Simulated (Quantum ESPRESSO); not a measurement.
# CuCl under changes of volume

One of the cells (19.535 Å³/atom); the others are scaled copies at fixed shape and fractional positions:

```xyz
2
Lattice="1.9172 1.1069 3.0686 -1.9172 1.1069 3.0686 0.0000 -2.2137 3.0686" Properties=species:S:1:pos:R:3 pbc="T T T"
Cu    0.0000    0.0000    9.0887
Cl    0.0000    0.0000    2.2619
```

The cell is a database's computed one.

```yaml
Program: Quantum ESPRESSO 7.5
Functional: PBEsol
Potentials_or_basis: GBRV 1.5 PBEsol
Cutoff: 762 eV
Density_cutoff: 6095 eV
k_mesh: 9 × 9 × 9
Occupations: fermi-dirac, width 0.05 eV
Spin: no spin polarisation
```

| volume (Å³/atom) | energy over the lowest point (meV/atom) | pressure (GPa) | gap on the mesh (eV) |
| --- | --- | --- | --- |
| 18.363 | 0.07 | 0.5 | 0.54 |
| 18.754 | 0.00 | -0.8 | 0.50 |
| 19.144 | 2.95 | -2.0 | 0.46 |
| 19.535 | 8.54 | -3.0 | 0.42 |
| 19.926 | ? | ? | ? |
| 20.316 | 26.42 | -4.7 | 0.36 |
| 20.707 | 38.18 | -5.3 | 0.33 |

Task: What does the run at 19.926 Å³/atom give?

Result: Energy over the lowest point 16.46 meV/atom; pressure -3.9 GPa; gap on the mesh 0.39 eV.

Worked out: A Birch-Murnaghan fit of order 3 (a polynomial in V^(-2/3)) to the other rows has its minimum at 18.56 Å³/atom with B0 = V·E''(V) = 62 GPa and B' = 5.1 at fixed shape and positions, which overstates the stiffness. It gives 16.47 meV/atom at 19.926 Å³/atom, against the run's 16.46, and -dE/dV = -3.7 GPa, against -3.9. A straight line through the other rows of the gap, of slope -1.74 eV per unit of ln V (its deformation potential), gives 0.39 eV, against the run's 0.39.

Energies are extrapolated to zero smearing.

Cost: 7 timed runs behind this (PBEsol single point; inputs of 2 atoms) took 50 to 57 s of wall time each (median 54 s), on 2 MPI ranks of Intel Xeon Platinum 8259CL (Skylake/Cascade Lake). Launch command: `OMP_NUM_THREADS=1 mpirun -n 2 pw.x -nk 2 -in pw.in > pw.out`. The hosts were shared with other jobs, which can slow a run.
